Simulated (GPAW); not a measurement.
# PrSb (P4/mmm) in GPAW: further runs

One crystal, PrSb, is run at these levels: PBE, LDA; tasks: single point.

Everything below comes from runs of GPAW 26.7.0. Logs are shortened: lines on timing, memory, paths and dates and some standing lists are left out, and cuts for length are marked. The log counts tension as positive stress, the text compression.

## Step 1: The crystal as given

Symmetry: P4/mmm, No. 123, tetragonal system. Conventional cell: a = 4.143 Å, b = 4.143 Å, c = 3.464 Å, α = 90.00°, β = 90.00°, γ = 90.00°. Around Pr (site symmetry 4/mmm) lie 8 Sb at 3.40 Å and 2 Pr at 3.46 Å. Around Sb (site symmetry 4/mmm) lie 8 Pr at 3.40 Å and 2 Sb at 3.46 Å.

Measurements of this composition are mostly on another form, of space group No. 225.

## Step 2: Single point, PBE, collinear spin, ferromagnetic start

File run.py:

```python
from ase import Atoms
from ase.dft.bandgap import bandgap
from ase.io import write
from ase.units import GPa
from gpaw import GPAW, PW

atoms = Atoms(['Pr', 'Sb'],
              cell=[[4.142879, 0.0, 0.0],
                    [0.0, 4.142879, 0.0],
                    [0.0, 0.0, 3.464378]],
              scaled_positions=[[0.0, 0.0, 0.0],
                                [0.5, 0.5, 0.5]],
              pbc=True)
atoms.set_initial_magnetic_moments([2.0, 0.0])

calc = GPAW(mode=PW(800),
            xc='PBE',
            kpts={'size': (7, 7, 8), 'gamma': True},
            occupations={'name': 'methfessel-paxton', 'order': 0, 'width': 0.02},
            nbands=28,
            convergence={'density': 1e-05, 'energy': 1e-05},
            maxiter=150,
            txt='gpaw.txt')
atoms.calc = calc
energy = atoms.get_potential_energy()
forces = atoms.get_forces()
stress = atoms.get_stress()
calc.write('gs.gpw')
write('result.traj', atoms)
print(f'Energy: {energy:.6f} eV')
print('Forces (eV/A):')
print(forces.round(4))
print('Stress (GPa):', (stress / GPa).round(3))
print('Moments:', calc.get_magnetic_moments().round(3))
print('Fermi level:', round(calc.get_fermi_level(), 4), 'eV')
print(f'Gap: {bandgap(calc)[0]:.4f} eV, direct: {bandgap(calc, direct=True)[0]:.4f} eV')
```

Potentials or basis: GPAW PAW data sets (gpaw-data 1.2.1), pw.

Command:

```bash
$ OMP_NUM_THREADS=1 python run.py
```

gpaw.txt:

```text
__  _  _
 | _ |_)|_||  |
 |__||  | ||/\| - 26.7.0

Input parameters:
  mode=PW(ecut=800.0),
  convergence={'density': 1e-05, 'energy': 1e-05},
  kpts=MonkhorstPack(size=(7, 7, 8), gamma=True),
  maxiter=150,
  nbands=28,
  occupations=Occupations(name='methfessel-paxton', order=0, width=0.02),
  xc=XC(name='PBE')

Diagonalizing LCAO Hamiltonian
Converting LCAO to pw mode
    .---------.
   /|         |
  / |         |
 *  |         |
 |  .--Sb-----.
 | /         /
 |/         /
 Pr--------*

Atoms  # Å, Bohr magnetons
|   | symbol |        x |        y |        z |    initial magnetic moments |
|---|--------|----------|----------|----------|-----------------------------|
| 0 |     Pr | 0.000000 | 0.000000 | 0.000000 | ( 0.0000,  0.0000,  2.0000) |
| 1 |     Sb | 2.071439 | 2.071439 | 1.732189 | ( 0.0000,  0.0000,  0.0000) |

Unit cell  # Å
| periodic |        x |        y |        z |  lengths |    angles |
|----------|----------|----------|----------|----------|-----------|
|      yes | 4.142879 | 0.000000 | 0.000000 | 4.142879 | 90.000000 |
|      yes | 0.000000 | 4.142879 | 0.000000 | 4.142879 | 90.000000 |
|      yes | 0.000000 | 0.000000 | 3.464378 | 3.464378 | 90.000000 |

Number of symmetries: 16
Symmetry operations  # r_c * U_cc + t_c -> r_c
|    | kind |            matrix            |
|----|------|------------------------------|
|  0 |  E   |  1, 0, 0,  0, 1, 0,  0, 0, 1 |
|  1 |  σ   |  1, 0, 0,  0, 1, 0,  0, 0,-1 |
|  2 |  σ   |  1, 0, 0,  0,-1, 0,  0, 0, 1 |
|  3 |  C2  |  1, 0, 0,  0,-1, 0,  0, 0,-1 |
|  4 |  σ   |  0, 1, 0,  1, 0, 0,  0, 0, 1 |
|  5 |  C2  |  0, 1, 0,  1, 0, 0,  0, 0,-1 |
|  6 |  C4  |  0, 1, 0, -1, 0, 0,  0, 0, 1 |
|  7 |  S4  |  0, 1, 0, -1, 0, 0,  0, 0,-1 |
|  8 |  C4  |  0,-1, 0,  1, 0, 0,  0, 0, 1 |
|  9 |  S4  |  0,-1, 0,  1, 0, 0,  0, 0,-1 |
| 10 |  σ   |  0,-1, 0, -1, 0, 0,  0, 0, 1 |
| 11 |  C2  |  0,-1, 0, -1, 0, 0,  0, 0,-1 |
| 12 |  σ   | -1, 0, 0,  0, 1, 0,  0, 0, 1 |
| 13 |  C2  | -1, 0, 0,  0, 1, 0,  0, 0,-1 |
| 14 |  C2  | -1, 0, 0,  0,-1, 0,  0, 0, 1 |
| 15 |  i   | -1, 0, 0,  0,-1, 0,  0, 0,-1 |

BZ-sampling:
  Number of BZ points: 392
  Number of IBZ points: 50

  Monkhorst-Pack size: [7, 7, 8]
  Monkhorst-Pack shift: [0.0, 0.0, 0.0625]

K-points  # in reciprocal-cell coordinates
|     |                                coordinates |     weight |
|-----|--------------------------------------------|------------|
|   0 | (  0.00000000,   0.00000000,   0.00000000) | 0.00255102 |
|   1 | (  0.00000000,   0.00000000,   0.12500000) | 0.00510204 |
|   2 | (  0.00000000,   0.00000000,   0.25000000) | 0.00510204 |
|   3 | (  0.00000000,   0.00000000,   0.37500000) | 0.00510204 |
|   4 | (  0.00000000,   0.00000000,   0.50000000) | 0.00255102 |
|   5 | (  0.14285714,   0.00000000,   0.00000000) | 0.01020408 |
|   6 | (  0.14285714,   0.00000000,   0.12500000) | 0.02040816 |
|   7 | (  0.14285714,   0.00000000,   0.25000000) | 0.02040816 |
|   8 | (  0.14285714,   0.00000000,   0.37500000) | 0.02040816 |
|   9 | (  0.14285714,   0.00000000,   0.50000000) | 0.01020408 |
| ... |                                            |            |
|  49 | (  0.42857143,   0.42857143,   0.50000000) | 0.01020408 |

Plane wave coefficients: 3084
Cutoff: 800.0 eV

Spin-components: 2 (collinear spins)
Bands:           28
Projectors:      14
Spin-degeneracy: 1
Datatype:        complex128

Parallelization:
  kpt:    1
  domain: 1
  band:   1

Density:
  Valence electrons: 28.0
  Components: 2
  Grid points: [28 28 24]
  Charge: 0.0  # |e|

Potential:
  Grid points: [28 28 24]

species:
  Pr:
    name:    Praseodymium
    Z:       59.0
    valence: 13
    core:    46
    charge:  0.0  # [|e|]
    compensation charges:
      type: gauss
      rc: 0.35  # [Å]
      lmax: 2
    cutoffs:
      filter: 1.17  # [Å]
      core: 2.12  # [Å]
    projectors
    | kind |    occ | energy [eV] | rcut [Å] |
    |------|--------|-------------|----------|
    |   5s |  2.000 |     -39.028 |    1.164 |
    |   6s |  2.000 |      -3.462 |    1.164 |
    |   5p |  6.000 |     -21.474 |    1.164 |
    |   6p |  0.000 |      -1.245 |    1.164 |
    |   5d |  0.000 |      -2.024 |    1.164 |
    |   4f |  3.000 |      -1.247 |    1.164 |
    |    d |        |      25.188 |    1.164 |
    |    f |        |      25.964 |    1.164 |

    Using partial waves for Pr as LCAO basis

  Sb:
    name:    Antimony
    Z:       51.0
    valence: 15
    core:    36
    charge:  0.0  # [|e|]
    compensation charges:
      type: gauss
      rc: 0.36  # [Å]
      lmax: 2
    cutoffs:
      filter: 2.23  # [Å]
      core: 2.23  # [Å]
    projectors
    | kind |    occ | energy [eV] | rcut [Å] |
    |------|--------|-------------|----------|
    |   5s |  2.000 |     -12.815 |    1.154 |
    |   5p |  3.000 |      -4.830 |    1.233 |
    |   4d | 10.000 |     -33.514 |    1.196 |
    |    s |        |      14.396 |    1.154 |
    |    p |        |      22.381 |    1.233 |
    |    d |        |      -6.303 |    1.196 |

    Using partial waves for Sb as LCAO basis

Reference energy: -427641.105437  # eV

eigensolver:
  PPCG
  Converge bands: occupied
  niter=2

density mixing:
  MSR1-Mixer
  Pratt-step length: 0.05
  Maximum mixing coefficient: 0.75
  Old densities: 10
  SVD Regularization: 0.005
  Good broyden scale: 1.0
  Trust region scale: 1.0
  Backstep threshold: 4.0
  History deletion threshold: 6.0
  Fourier metric: weight=20.0, sigma=0.015

occupation numbers:
  Methfessel-Paxton:
    width: 0.0200  # eV
    order: 0

poisson solver:
  ecut: 6400.0  # eV

xc functional:
  name: PBE with 2 nearest neighbor stencil

convergence criteria:
- Maximum integral of absolute [dens]ity change: 1e-05 electrons / valence electron
- Maximum [total energy] change in last 3 cyles: 1e-05 eV / valence electron
- Maximum integral of absolute [eigenst]ate change: 4e-08 eV^2 / valence electron
maximum number of iterations: 150

SCF iterations
|iter     | |      energy | eigst |  dens |  magmom |
|---------|-|-------------|-------|-------|---------|
|iter:   1| |  -21.104183 | +0.37 |       |  +2.0034|
|iter:   2| |  -16.249878 | -1.19 | -0.62 |  +1.9089|
|iter:   3| |  -64.319829 | +0.76 | -0.67 |  +1.1551|
|iter:   4| |  -12.054509 | -0.23 | -0.15 |  +1.4205|
|iter:   5| |  -11.556816 | -1.13 | -0.84 |  +1.6432|
|iter:   6| |  -11.316873 | -1.76 | -1.15 |  +1.6253|
|iter:   7| |  -11.281550 | -2.34 | -1.11 |  +1.7186|
|iter:   8| |  -11.345192 | -2.90 | -1.31 |  +1.9700|
|iter:   9| |  -11.336192 | -2.48 | -1.47 |  +2.1755|
|iter:  10| |  -11.335214 | -2.85 | -1.46 |  +2.4709|
|iter:  11| |  -11.335988 | -4.07 | -1.99 |  +2.4653|
|iter:  12| |  -11.342078 | -3.65 | -2.03 |  +2.5888|
|iter:  13| |  -11.338582 | -4.21 | -2.02 |  +2.5578|
|iter:  14| |  -11.339040 | -4.60 | -2.42 |  +2.6203|
|iter:  15| |  -11.339259 | -5.26 | -2.74 |  +2.6237|
|iter:  16| |  -11.339215c| -5.90 | -3.01 |  +2.6201|
|iter:  17| |  -11.339233c| -6.45 | -3.46 |  +2.6187|
|iter:  18| |  -11.339238c| -7.16 | -3.98 |  +2.6182|
|iter:  19| |  -11.339232c| -8.17c| -4.05 |  +2.6182|
|iter:  20| |  -11.339233c| -7.71c| -4.62 |  +2.6181|
|iter:  21| |  -11.339233c| -8.67c| -5.24c|  +2.6181|

Converged in 21 steps
Energy contributions relative to reference atoms: (reference = -427641.105437)

Energy contributions:
  Kinetic:         -49.364072
  Coulomb:          40.182152
  Zero:              2.161791
  External:          0.000000
  Xc:               -4.316823
  Entropy:          -0.004564
  Spinorbit:         0.000000
  ----------------------------
  Free energy:     -11.341515
  Extrapolated:    -11.339233

dipole moment: (-25.906669, -25.906669, -21.663798)  # |e|*Ang

Total magnetic moment: (0.000000, 0.000000, 2.618108)

Local magnetic moments
|        x |        y |         z |
|----------|----------|-----------|
| 0.000000 | 0.000000 |  2.183183 |  # Pr   0
| 0.000000 | 0.000000 | -0.049963 |  # Sb   1

Fermi level: 9.277
Eigenvalues  # (at kpt = [0.000, 0.000, 0.000])
| band index |      eig [eV] | occ [0-1] |      eig [eV] | occ [0-1] |
|------------|---------------|-----------|---------------|-----------|
|          0 |       -26.983 |     1.000 |       -25.838 |     1.000 |
|        ... |               |           |               |           |
|          7 |        -8.890 |     1.000 |        -7.995 |     1.000 |
|          8 |        -8.414 |     1.000 |        -7.432 |     1.000 |
|          9 |        -0.983 |     1.000 |        -0.964 |     1.000 |
|         10 |         8.174 |     1.000 |         8.765 |     1.000 |
|         11 |         8.327 |     1.000 |         8.765 |     1.000 |
|         12 |         8.418 |     1.000 |         8.832 |     1.000 |
|         13 |         8.418 |     1.000 |         9.430 |     0.000 |
|         14 |         9.227 |     1.000 |        10.629 |     0.000 |
|         15 |         9.227 |     1.000 |        10.691 |     0.000 |
|         16 |         9.339 |     0.000 |        10.705 |     0.000 |
|         17 |         9.398 |     0.000 |        10.729 |     0.000 |
|         18 |         9.523 |     0.000 |        10.729 |     0.000 |
|         19 |        10.045 |     0.000 |        11.347 |     0.000 |
|         20 |        10.045 |     0.000 |        11.347 |     0.000 |
|         21 |        11.874 |     0.000 |        12.301 |     0.000 |
|        ... |               |           |               |           |
|         27 |        19.235 |     0.000 |        19.557 |     0.000 |

No gap
No difference between direct/indirect transitions

Forces  # eV/Ang
|        x |        y |       z |
|----------|----------|---------|
|  0.00000 |  0.00000 | 0.00000 |  # Pr   0
| -0.00000 | -0.00000 | 0.00000 |  # Sb   1

Stress tensor  # eV/Ang^3
|        x |        y |        z |
|----------|----------|----------|
| 0.008857 | 0.000000 | 0.000000 |
| 0.000000 | 0.008857 | 0.000000 |
| 0.000000 | 0.000000 | 0.023901 |

# Writing to gs.gpw (mode='')
```

It took 5.1 min on 1 thread of Arm Neoverse V1, shared host; peak memory 0.37 GiB.

What came out:

```yaml
Free_energy: -11.3415 eV
Pressure: -2.2 GPa
Band_gap_on_the_k_mesh: none (metal or under the smearing width)
Net_moment: 2.62 μB per cell
Site_moments: Pr +2.18; Sb -0.05 μB
```

Levels at points of the mesh, in eV from the Fermi level:
Spin up:
```
           k point  band 13  band 14  band 15  band 16  band 17  band 18
(0.00, 0.00, 0.00)    -0.86    -0.86    -0.05    -0.05     0.06     0.12
(0.00, 0.00, 0.50)    -1.25    -0.13    -0.02    -0.01    -0.01     0.13
```
Spin down:
```tsv
k point	band 11	band 12	band 13	band 14	band 15	band 16
(0.00, 0.00, 0.00)	-0.51	-0.51	-0.45	0.15	1.35	1.41
(0.00, 0.00, 0.50)	-4.56	-1.07	-1.07	0.99	1.05	1.27
```

Caveat: one-centre terms of the f shell are cut off; the magnetic or orbital state may not be the lowest; spin-orbit coupling is left out, which moves the levels of the heavy elements; without U or exact exchange the f levels are misplaced, which can close gaps and shift moments and volumes. The state reached can hang on the start; a lower one may exist.

## Step 3: Single point, LDA, collinear spin, ferromagnetic start

File run.py:

```python
from ase.dft.bandgap import bandgap
from ase.io import read, write
from ase.units import Bohr, GPa
from gpaw import GPAW, PW
from gpaw.elf import elf_from_dft_calculation

atoms = read('POSCAR')
atoms.set_initial_magnetic_moments([2.0, 0.0])

calc = GPAW(mode=PW(800),
            xc='LDA',
            kpts={'size': (7, 7, 8), 'gamma': True},
            occupations={'name': 'methfessel-paxton', 'order': 0, 'width': 0.1},
            nbands=28,
            convergence={'density': 1e-05, 'energy': 1e-05},
            maxiter=150,
            txt='gpaw.txt')
atoms.calc = calc
energy = atoms.get_potential_energy()
forces = atoms.get_forces()
stress = atoms.get_stress()
calc.write('gs.gpw')
write('result.traj', atoms)
print(f'Energy: {energy:.6f} eV')
print('Forces (eV/A):')
print(forces.round(4))
print('Stress (GPa):', (stress / GPa).round(3))
print('Moments:', calc.get_magnetic_moments().round(3))
print('Fermi level:', round(calc.get_fermi_level(), 4), 'eV')
print(f'Gap: {bandgap(calc)[0]:.4f} eV, direct: {bandgap(calc, direct=True)[0]:.4f} eV')

# fields on the real-space grid
write('density.cube', atoms, data=calc.get_pseudo_density() * Bohr**3)
write('potential.cube', atoms, data=calc.get_electrostatic_potential())
write('spin.cube', atoms, data=(calc.get_pseudo_density(spin=0) - calc.get_pseudo_density(spin=1)) * Bohr**3)
write('elf.cube', atoms, data=elf_from_dft_calculation(calc).data)
```

File POSCAR:

```
PrSb
1.0
    4.1428790000      0.0000000000      0.0000000000
    0.0000000000      4.1428790000      0.0000000000
    0.0000000000      0.0000000000      3.4643780000
Pr Sb
1 1
Direct
    0.0000000000      0.0000000000      0.0000000000
    0.5000000000      0.5000000000      0.5000000000
```

Potentials or basis: the program's PAW data sets (release 1.2.1) made for this functional, pw.

Command:

```bash
$ OMP_NUM_THREADS=1 python run.py
```

Run time: 4.8 min. Hardware: 1 thread of Arm Neoverse V1, shared host; peak memory 0.36 GiB.

Results (log left out):

* Free energy: -12.6450 eV
* Pressure: -6.6 GPa
* Band gap on the k mesh: none (metal or under the smearing width)
* Net moment: 2.51 μB per cell
* Site moments: Pr +2.17; Sb -0.04 μB

Stress tensor (GPa, compression positive):
```
-6.04  0.00  0.00
 0.00 -6.04  0.00
 0.00  0.00 -7.71
```

Levels at points of the mesh, in eV from the Fermi level:
Spin up:
```tsv
k point	band 13	band 14	band 15	band 16	band 17	band 18
(0.00, 0.00, 0.00)	-0.85	-0.85	-0.05	-0.05	0.06	0.06
(0.00, 0.00, 0.50)	-1.27	-0.18	-0.01	0.01	0.01	0.04
```
Spin down:
```tsv
k point	band 10	band 11	band 12	band 13	band 14	band 15	band 16	band 17
(0.00, 0.00, 0.00)	-10.28	-0.56	-0.50	-0.50	-0.23	1.27	1.33	1.33
(0.00, 0.00, 0.50)	-8.26	-4.58	-1.08	-1.08	0.86	1.01	1.28	1.39
```

Caveat: one-centre terms of the f shell are cut off; the magnetic or orbital state may not be the lowest; spin-orbit coupling is left out, which moves the levels of the heavy elements; without U or exact exchange the f levels are misplaced, which can close gaps and shift moments and volumes.
